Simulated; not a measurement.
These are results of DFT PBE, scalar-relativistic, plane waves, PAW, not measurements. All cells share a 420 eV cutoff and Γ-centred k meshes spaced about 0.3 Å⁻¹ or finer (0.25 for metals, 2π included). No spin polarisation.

Temperature and zero-point effects are left out.

Compare these two cells of SnO₂, each relaxed at this level.

A.

```yaml
crystal:
  lattice:
    - [4.82734, 0.00000, 0.00000]
    - [0.00000, 4.82734, 0.00000]
    - [0.00000, 0.00000, 3.23804]
  atoms:
    - { symbol: Sn, position: [0.50000, 0.50000, 0.50000] }
    - { symbol: Sn, position: [0.00000, 0.00000, 0.00000] }
    - { symbol: O, position: [0.19347, 0.19347, 0.50000] }
    - { symbol: O, position: [0.30653, 0.69347, 0.00000] }
    - { symbol: O, position: [0.80653, 0.80653, 0.50000] }
    - { symbol: O, position: [0.69347, 0.30653, 0.00000] }
```

B.

```yaml
crystal:
  lattice:
    - [3.22807, 0.00000, 0.00000]
    - [-1.61403, 2.79559, 0.00000]
    - [0.00000, 0.00000, 5.48304]
  atoms:
    - { symbol: Sn, position: [0.00000, 0.00000, 0.00000] }
    - { symbol: O, position: [0.33333, 0.66667, 0.18449] }
    - { symbol: O, position: [0.66667, 0.33333, 0.81551] }
```

Question: Which form is favoured at zero pressure, and by what margin per atom?

Answer: A is lower, by 153 meV/atom. A has the rutile type, space group P4_2/mnm (No. 136), 12.6 Å³/atom and a gap of 0.68 eV on its mesh; B has the cadmium iodide type, space group P-3m1 (No. 164), 16.5 Å³/atom and a gap of 2.30 eV. Counting O atoms around Sn (those within 1.25 times the shortest such distance or 1.15 times the sum of covalent radii), A and B both have Sn 6. Both come from trial cells of a structure search. A has the structure into which a cell as deposited in COD relaxes.

No dispersion correction is applied, so the spacing and binding between layers, chains or molecules are poorly described (P-3m1), and this can change margins and order among such cells. Kohn–Sham gaps at this level usually fall short of measured ones. With atoms moved at random, A came back. B had no clear such test and can be a saddle point.

Wall-clock times, where recorded: PBE cell relaxation (4 runs, 3 to 6 atoms), 22 to 68 s each on one thread; PBE phonon run, 6.2 min on 3 threads. They ran on Arm Neoverse V1. Launch command of the longest: `dft run input.yaml --threads 3 --pin off --max-ram 7680MiB --backend cpu --events-out ev --progress --plain --runs-dir out`. Each time covers all that its run computed. The hosts were shared, so the times are rough. The program was a development build.
